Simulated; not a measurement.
Mg: the effect of target pressure

Mg:

```
Mg
1.0
     3.20930    0.00000    0.00000
    -1.60465    2.77934    0.00000
     0.00000    0.00000    5.21030
Mg
2
Cartesian
  1.6047 0.9264 3.9077
  0.0000 1.8529 1.3026
```

Alike in all runs:

```yaml
Program: an electronic-structure code
Task: relaxation of cell and atoms
Functional: r2SCAN
Potentials_or_basis: built-in PAW
Cutoff: "500 eV (not typed: the program's choice for these potentials)"
k_mesh: 10 × 10 × 5
Occupations: fermi-dirac, width 0.05 eV
Spin: no spin polarisation
```

Each run relaxes the cell or the atoms first.

```csv
target pressure,relaxed volume (Å³/atom)
0 GPa,22.63
2 GPa,21.61
5 GPa,20.38
10 GPa,?
20 GPa,16.90
30 GPa,15.56
```

Task: What does the run with target pressure 10 GPa give?

Result: Relaxed volume 18.89 Å³/atom.

Worked out: In Murnaghan's law V^(-B') rises as a straight line in P. The other rows fit best with B' = 3.3, V0 = 22.62 Å³/atom and B0 = 41 GPa, which gives 18.89 Å³/atom at 10 GPa, against the run's 18.89.

Caveats: the plane-wave basis is chosen anew once the cell has moved, so the energies of steps on either side of that aren't comparable; the PAW data sets come from PBE, with cores solved anew for the run's functional, which leaves a small shift of forces and pressure; the volume moved by over 15 % (some runs).

Time and hardware: 6 timed runs behind this (r2SCAN cell relaxation; inputs of 2 atoms) needed 7.4 to 11 s of wall time each (median 9.6 s), on 2 threads of Arm Neoverse V2. Launch command: `dft run input.yaml --threads 2 --pin off --max-ram 5632MiB --backend cpu --events-out ev --progress --plain --runs-dir out`. The hosts were shared, so the times are rough. The program was a development build.
